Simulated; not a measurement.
Crystal: YbS.

```
CELL_PARAMETERS angstrom
0.00000 2.83850 2.83850
2.83850 0.00000 2.83850
2.83850 2.83850 0.00000
ATOMIC_POSITIONS crystal
Yb 0.50000 0.50000 0.50000
S 0.00000 0.00000 0.00000
```

Base run:

| Item | Value |
| --- | --- |
| Program | unnamed code |
| Functional | PBEsol |
| Potentials or basis | all-electron LAPW, non-relativistic |
| Cutoff | 202 eV (chosen from the basis error) |
| Basis error allowed | 0.001 eV/atom |
| k mesh | 8 × 8 × 8 |
| Occupations | fermi-dirac, width 0.05 eV |
| Spin | collinear spin, ferromagnetic start |
| Starting moments | [1.0, 0.0] μB |

Its results: pressure 3.5 GPa; net moment 0.00 μB per cell.

**Question.** After a change of settings the same cell gave: pressure -6.2 GPa; net moment 0.00 μB per cell. Which change was it?
A. functional from PBEsol to LDA; potentials or basis from all-electron LAPW, non-relativistic to all-electron LAPW, scalar-relativistic
B. potentials or basis from all-electron LAPW, non-relativistic to all-electron LAPW, inner shells corrected to Dirac's equation
C. functional from PBEsol to r2SCAN; potentials or basis from all-electron LAPW, non-relativistic to all-electron LAPW, scalar-relativistic

**Answer.** B.

Caveats: an open f shell can end in a state above the lowest; the starting moments weren't kept; relativity is left out, which matters for the heavier elements (some runs).

The runs don't all hold the same shells in valence.

Wall-clock times with 2 atoms in the input: PBEsol band structure (4 runs), 17 to 33 s each; LDA band structure, 30 s; r2SCAN band structure, 43 s. They ran on 2 threads of Arm Neoverse V1. Launch command: `dft run input.yaml --threads 2 --pin off --max-ram 6144MiB --backend cpu --events-out ev --progress --plain --runs-dir out`. The times give a sense of scale, and aren't a controlled comparison. The hosts were shared, and the program was a development build.
